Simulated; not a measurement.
What DFT gives for KH₂N

```yaml
crystal:
  lattice:
    - [4.63738, 0.00000, 0.00000]
    - [0.00000, 3.94774, 0.00000]
    - [-0.63592, 0.00000, 6.26050]
  atoms:
    - { symbol: H, position: [0.29000, 0.04000, 0.88000] }
    - { symbol: H, position: [0.71000, 0.54000, 0.12000] }
    - { symbol: H, position: [0.71000, 0.96000, 0.12000] }
    - { symbol: H, position: [0.29000, 0.46000, 0.88000] }
    - { symbol: K, position: [0.22800, 0.25000, 0.29500] }
    - { symbol: K, position: [0.77200, 0.75000, 0.70500] }
    - { symbol: N, position: [0.28900, 0.25000, 0.77800] }
    - { symbol: N, position: [0.71100, 0.75000, 0.22200] }
```

Method: r2SCAN, no spin polarisation; PAW, plane waves to 500 eV, 6×7×4 Γ-centred mesh, gaussian occupations (width 0.0904 eV), atoms fixed.

Forces: The largest is on H1 (and as large on other atoms): 1.04 eV/Å, components (0.13, 0.96, -0.36). It makes 18° with the line to a nearest neighbour, N7 at 1.05 Å, pointing towards it.
Band edges: Within 0.7 eV of the edges, the states project mainly on N p (93 %) below the gap and on K s (58 %) and N s (20 %) above it.
Charges: Bader charges in e: K +0.84, H +0.26, N -1.35. In the mean K gives up most and N takes most.
Electronic structure: The gap is 2.34 eV, direct at the points sampled.
Formation energy: -0.40 eV an atom against the elements' usual phases (free molecules for gases, crystals otherwise, with no correction for O₂ or N₂), so it is bound against them; other compounds may still compete. Relaxing would lower it.
Contacts: H–N at 1.05 Å: least valence density 2.09 e/Å³ and ELF 0.97 there, a shared, covalent-like contact. K–H at 2.78 Å: least valence density 0.05 e/Å³ and ELF 0.02 there, a closed-shell (ionic or weak) contact. K–N at 3.02 Å: least valence density 0.08 e/Å³ and ELF 0.04 there, a closed-shell (ionic or weak) contact. Both are smooth PAW fields, read partly inside the augmentation spheres.
Stress: The pressure is -3.7 GPa (compression positive), so with the atoms held at these fractions the cell would first shrink; the forces are large, so a full relaxation may end otherwise. The principal stresses -6.3, -3.2, -1.4 GPa differ, so its shape would change too.

Origin: a database entry at a rescaled volume.

Run time: the run behind this (8 atoms in its input) took 3.4 min of wall time on one thread (processor not recorded). The program was a development build.
